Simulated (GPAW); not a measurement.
# Ti (Im-3m) in GPAW: notebook, part 2 of 2

GPAW 26.7.0.

## (3) Relaxation of cell and atoms, PBE

Input file run.py:

```python
from ase import Atoms
from ase.filters import FrechetCellFilter
from ase.io import write
from ase.optimize import BFGS
from gpaw import GPAW, PW

atoms = Atoms(['Ti'],
              cell=[[-1.641, 1.641, 1.641],
                    [1.641, -1.641, 1.641],
                    [1.641, 1.641, -1.641]],
              scaled_positions=[[0.0, 0.0, 0.0]],
              pbc=True)

calc = GPAW(mode=PW(600),
            xc='PBE',
            kpts={'size': (11, 11, 11), 'gamma': True},
            occupations={'name': 'fermi-dirac', 'width': 0.05},
            nbands=14,
            convergence={'density': 1e-05, 'forces': 0.0001},
            maxiter=150,
            txt='gpaw.txt')
atoms.calc = calc
opt = BFGS(FrechetCellFilter(atoms), trajectory='relax.traj', logfile='-')
done = opt.run(fmax=0.02, steps=60)
calc.write('gs.gpw')
write('result.traj', atoms)
print('Converged:', done)
print('Cell:', atoms.cell.cellpar().round(4))
print('Volume:', round(atoms.get_volume(), 4))
print(atoms.get_scaled_positions().round(5))
```

Potentials or basis: GPAW PAW data sets (gpaw-data 1.2.1), pw.

Command:

```
$ OMP_NUM_THREADS=1 python run.py
```

Hardware: 1 thread of Arm Neoverse V1, shared host.

It converged, with:

```yaml
Free_energy: -6.5669 eV
Relaxed_volume: 17.15 Å³/atom
Relaxed_cell: a = 2.814 Å, b = 2.814 Å, c = 2.814 Å, α = 109.47°, β = 109.47°, γ = 109.47°
Space_group_after_relaxing_to_0.05_Å: Im-3m (No. 229)
Energy_gained_by_relaxing: 2.5 meV/atom
Ionic_steps: 3
Pressure_after_relaxing: 0.0 GPa
Band_gap_on_the_k_mesh: none (metal or under the smearing width)
```

The path:
| step | energy change (eV) | largest force (eV/Å) | pressure (GPa) | volume (Å³) |
| --- | --- | --- | --- | --- |
| 1 | 0.0000 | 0.0000 | -3.04 | 17.68 |
| 2 | -0.0023 | 0.0000 | -1.61 | 17.42 |
| 3 | -0.0025 | 0.0000 | 0.03 | 17.15 |

Final structure:
```
CELL_PARAMETERS angstrom
-1.62463 1.62463 1.62463
1.62463 -1.62463 1.62463
1.62463 1.62463 -1.62463
ATOMIC_POSITIONS crystal
Ti 0.00000 0.00000 0.00000
```

Levels at points of the mesh, in eV from the Fermi level:
| k point | band 3 | band 4 | band 5 | band 6 | band 7 | band 8 | band 9 | band 10 |
| --- | --- | --- | --- | --- | --- | --- | --- | --- |
| (0.00, 0.00, 0.00) | -32.32 | -32.32 | -5.94 | 1.02 | 1.02 | 1.02 | 2.80 | 2.80 |

Caveat: the real-space grid changes only in steps as the cell moves.

## (4) Relaxation of cell and atoms, LDA, target pressure 10 GPa, at which the enthalpy is minimised

Changes to run.py since step 3:

```diff
@@ -3,3 +3,4 @@
 from ase.io import write
-from ase.optimize import BFGS
+from ase.optimize import LBFGS
+from ase.units import GPa
 from gpaw import GPAW, PW
@@ -14,3 +15,3 @@
 calc = GPAW(mode=PW(600),
-            xc='PBE',
+            xc='LDA',
             kpts={'size': (11, 11, 11), 'gamma': True},
@@ -22,4 +23,4 @@
 atoms.calc = calc
-opt = BFGS(FrechetCellFilter(atoms), trajectory='relax.traj', logfile='-')
-done = opt.run(fmax=0.02, steps=60)
+opt = LBFGS(FrechetCellFilter(atoms, scalar_pressure=10 * GPa), trajectory='relax.traj', logfile='-')
+done = opt.run(fmax=0.01, steps=40)
 calc.write('gs.gpw')
```

Potentials or basis: the program's PAW data sets (release 1.2.1) made for this functional, pw.

Command:

```
$ OMP_NUM_THREADS=1 python run.py
```

gpaw.txt:

```text
__  _  _
 | _ |_)|_||  |
 |__||  | ||/\| - 26.7.0

Input parameters:
  mode=PW(ecut=600.0),
  convergence={'density': 1e-05, 'forces': 0.0001},
  kpts=MonkhorstPack(size=(11, 11, 11), gamma=True),
  maxiter=150,
  nbands=14,
  occupations=Occupations(name='fermi-dirac', width=0.05),
  xc=XC(name='LDA')

Diagonalizing LCAO Hamiltonian
Converting LCAO to pw mode

       Ti

Atoms  # Å, Bohr magnetons
|   | symbol |        x |        y |        z |    initial magnetic moments |
|---|--------|----------|----------|----------|-----------------------------|
| 0 |     Ti | 0.000000 | 0.000000 | 0.000000 | ( 0.0000,  0.0000,  0.0000) |

Unit cell  # Å
| periodic |         x |         y |         z |  lengths |     angles |
|----------|-----------|-----------|-----------|----------|------------|
|      yes | -1.641000 |  1.641000 |  1.641000 | 2.842295 | 109.471221 |
|      yes |  1.641000 | -1.641000 |  1.641000 | 2.842295 | 109.471221 |
|      yes |  1.641000 |  1.641000 | -1.641000 | 2.842295 | 109.471221 |

Number of symmetries: 48
Symmetry operations  # r_c * U_cc + t_c -> r_c
|    | kind |            matrix            |
|----|------|------------------------------|
|  0 |  σ   |  1, 1, 1,  0, 0,-1,  0,-1, 0 |
|  1 |  C4  |  1, 1, 1,  0, 0,-1, -1, 0, 0 |
|  2 |  C2  |  1, 1, 1,  0,-1, 0,  0, 0,-1 |
|  3 |  S6  |  1, 1, 1,  0,-1, 0, -1, 0, 0 |
|  4 |  S6  |  1, 1, 1, -1, 0, 0,  0, 0,-1 |
|  5 |  C4  |  1, 1, 1, -1, 0, 0,  0,-1, 0 |
|  6 |  E   |  1, 0, 0,  0, 1, 0,  0, 0, 1 |
|  7 |  σ   |  1, 0, 0,  0, 1, 0, -1,-1,-1 |
|  8 |  σ   |  1, 0, 0,  0, 0, 1,  0, 1, 0 |
|  9 |  C3  |  1, 0, 0,  0, 0, 1, -1,-1,-1 |
| 10 |  C3  |  1, 0, 0, -1,-1,-1,  0, 1, 0 |
| 11 |  σ   |  1, 0, 0, -1,-1,-1,  0, 0, 1 |
| 12 |  σ   |  0, 1, 0,  1, 0, 0,  0, 0, 1 |
| 13 |  C2  |  0, 1, 0,  1, 0, 0, -1,-1,-1 |
| 14 |  C3  |  0, 1, 0,  0, 0, 1,  1, 0, 0 |
| 15 |  S4  |  0, 1, 0,  0, 0, 1, -1,-1,-1 |
| 16 |  S4  |  0, 1, 0, -1,-1,-1,  1, 0, 0 |
| 17 |  C3  |  0, 1, 0, -1,-1,-1,  0, 0, 1 |
| 18 |  C3  |  0, 0, 1,  1, 0, 0,  0, 1, 0 |
| 19 |  S4  |  0, 0, 1,  1, 0, 0, -1,-1,-1 |
| 20 |  σ   |  0, 0, 1,  0, 1, 0,  1, 0, 0 |
| 21 |  C3  |  0, 0, 1,  0, 1, 0, -1,-1,-1 |
| 22 |  C2  |  0, 0, 1, -1,-1,-1,  1, 0, 0 |
[... 407 lines left out ...]
Fermi level: 8.877
Eigenvalues  # (at kpt = [0.000, 0.000, 0.000])
| band index |      eig [eV] | occ [0-2] |
|------------|---------------|-----------|
|          0 |       -46.851 |     2.000 |
|          1 |       -22.912 |     2.000 |
|          2 |       -22.912 |     2.000 |
|          3 |       -22.912 |     2.000 |
|          4 |         2.890 |     2.000 |
|          5 |         9.929 |     0.000 |
|          6 |         9.929 |     0.000 |
|          7 |         9.929 |     0.000 |
|          8 |        11.894 |     0.000 |
|          9 |        11.894 |     0.000 |
|         10 |        27.028 |     0.000 |
|         11 |        27.028 |     0.000 |
|         12 |        27.028 |     0.000 |
|         13 |        33.561 |     0.000 |

No gap
No difference between direct/indirect transitions

Stress tensor  # eV/Ang^3
|        x |        y |        z |
|----------|----------|----------|
| 0.008367 | 0.000000 | 0.000000 |
| 0.000000 | 0.008367 | 0.000000 |
| 0.000000 | 0.000000 | 0.008367 |

Forces  # eV/Ang
|       x |       y |       z |
|---------|---------|---------|
| 0.00000 | 0.00000 | 0.00000 |  # Ti   0

Interpolating wave functions to new cell

       Ti

Atoms  # Å, Bohr magnetons
|   | symbol |        x |        y |        z |    initial magnetic moments |
|---|--------|----------|----------|----------|-----------------------------|
| 0 |     Ti | 0.000000 | 0.000000 | 0.000000 | ( 0.0000,  0.0000,  0.0000) |

Unit cell  # Å
| periodic |         x |         y |         z |  lengths |     angles |
|----------|-----------|-----------|-----------|----------|------------|
|      yes | -1.538145 |  1.538145 |  1.538145 | 2.664145 | 109.471221 |
|      yes |  1.538145 | -1.538145 |  1.538145 | 2.664145 | 109.471221 |
|      yes |  1.538145 |  1.538145 | -1.538145 | 2.664145 | 109.471221 |

Number of symmetries: 48
Symmetry operations  # r_c * U_cc + t_c -> r_c
|    | kind |            matrix            |
|----|------|------------------------------|
|  0 |  σ   |  1, 1, 1,  0, 0,-1,  0,-1, 0 |
|  1 |  C4  |  1, 1, 1,  0, 0,-1, -1, 0, 0 |
|  2 |  C2  |  1, 1, 1,  0,-1, 0,  0, 0,-1 |
|  3 |  S6  |  1, 1, 1,  0,-1, 0, -1, 0, 0 |
|  4 |  S6  |  1, 1, 1, -1, 0, 0,  0, 0,-1 |
|  5 |  C4  |  1, 1, 1, -1, 0, 0,  0,-1, 0 |
|  6 |  E   |  1, 0, 0,  0, 1, 0,  0, 0, 1 |
|  7 |  σ   |  1, 0, 0,  0, 1, 0, -1,-1,-1 |
|  8 |  σ   |  1, 0, 0,  0, 0, 1,  0, 1, 0 |
|  9 |  C3  |  1, 0, 0,  0, 0, 1, -1,-1,-1 |
| 10 |  C3  |  1, 0, 0, -1,-1,-1,  0, 1, 0 |
| 11 |  σ   |  1, 0, 0, -1,-1,-1,  0, 0, 1 |
| 12 |  σ   |  0, 1, 0,  1, 0, 0,  0, 0, 1 |
[... 416 lines left out ...]
Fermi level: 9.857
Eigenvalues  # (at kpt = [0.000, 0.000, 0.000])
| band index |      eig [eV] | occ [0-2] |
|------------|---------------|-----------|
|          0 |       -45.734 |     2.000 |
|          1 |       -21.644 |     2.000 |
|          2 |       -21.644 |     2.000 |
|          3 |       -21.644 |     2.000 |
|          4 |         3.769 |     2.000 |
|          5 |        10.975 |     0.000 |
|          6 |        10.975 |     0.000 |
|          7 |        10.975 |     0.000 |
|          8 |        13.148 |     0.000 |
|          9 |        13.148 |     0.000 |
|         10 |        28.624 |     0.000 |
|         11 |        28.624 |     0.000 |
|         12 |        28.624 |     0.000 |
|         13 |        35.825 |     0.000 |

No gap
No difference between direct/indirect transitions

Stress tensor  # eV/Ang^3
|         x |         y |         z |
|-----------|-----------|-----------|
| -0.062150 | -0.000000 | -0.000000 |
| -0.000000 | -0.062150 |  0.000000 |
| -0.000000 |  0.000000 | -0.062150 |

Forces  # eV/Ang
|        x |        y |        z |
|----------|----------|----------|
| -0.00000 | -0.00000 | -0.00000 |  # Ti   0

# Writing to gs.gpw (mode='')
```

stdout:

```text
Step          Energy          fmax
LBFGS:    0       -6.216305        2.362548
LBFGS:    1       -6.384794        1.130675
LBFGS:    2       -6.423046        0.129446
LBFGS:    3       -6.424525        0.003893
Converged: True
Cell: [  2.6726   2.6726   2.6726 109.4712 109.4712 109.4712]
Volume: 14.696
[[0. 0. 0.]]
```

Results:

| Property | Result |
| --- | --- |
| Free energy | -7.3418 eV |
| Relaxed volume | 14.70 Å³/atom |
| Relaxed cell | a = 2.673 Å, b = 2.673 Å, c = 2.673 Å, α = 109.47°, β = 109.47°, γ = 109.47° |
| Space group after relaxing (to 0.05 Å) | Im-3m (No. 229) |
| Energy change on relaxing (the enthalpy is what falls) | -26.1 meV/atom |
| Ionic steps | 4 |
| Pressure after relaxing | 10.0 GPa |
| Band gap on the k mesh | none (metal or under the smearing width) |

The path:
| step | energy change (eV) | largest force (eV/Å) | pressure (GPa) | volume (Å³) |
| --- | --- | --- | --- | --- |
| 1 | 0.0000 | 0.0000 | -11.41 | 17.68 |
| 2 | -0.0646 | 0.0000 | -1.34 | 15.97 |
| 3 | -0.0160 | 0.0000 | 11.42 | 14.56 |
| 4 | -0.0261 | 0.0000 | 9.96 | 14.70 |

Final structure:
```
Ti
1.0
    -1.54305    1.54305    1.54305
     1.54305   -1.54305    1.54305
     1.54305    1.54305   -1.54305
Ti
1
Direct
  0.00000 0.00000 0.00000
```

Caveat: the real-space grid changes only in steps as the cell moves; the volume moved by over 15 % at a fixed basis, so the end points are rough. LDA usually gives volumes a few per cent too small.

## (5) Overview

| task | level | potentials or basis | cell | smearing | optimizer | fmax | max steps | convergence | target pressure | gap on the mesh (eV) | pressure (GPa) |
| --- | --- | --- | --- | --- | --- | --- | --- | --- | --- | --- | --- |
| single point | PBE | GPAW PAW data sets (gpaw-data 1.2.1), pw | as given | gaussian 0.011 eV | - | - | - | - | - | none | -3.4 |
| relaxation of cell and atoms | PBE | GPAW PAW data sets (gpaw-data 1.2.1), pw | relaxed | fermi-dirac 0.05 eV | BFGS | 0.02 eV/Å | 60 | density=1e-05 forces=0.0001 | - | none | 0.0 |
| relaxation of cell and atoms | LDA | the program's PAW data sets (release 1.2.1) made for this functional, pw | relaxed to 10 GPa | fermi-dirac 0.05 eV | LBFGS | 0.01 eV/Å | 40 | density=1e-05 forces=0.0001 | 10 GPa | none | 10.0 |

Alike in all rows: no spin polarisation; k mesh 11 × 11 × 11; cutoff (eV) 600.

Caveats: the real-space grid changes only in steps as the cell moves (some runs); the volume moved by over 15 % at a fixed basis, so the end points are rough (some runs).

Absolute energies hang on the potentials; compare differences alone.
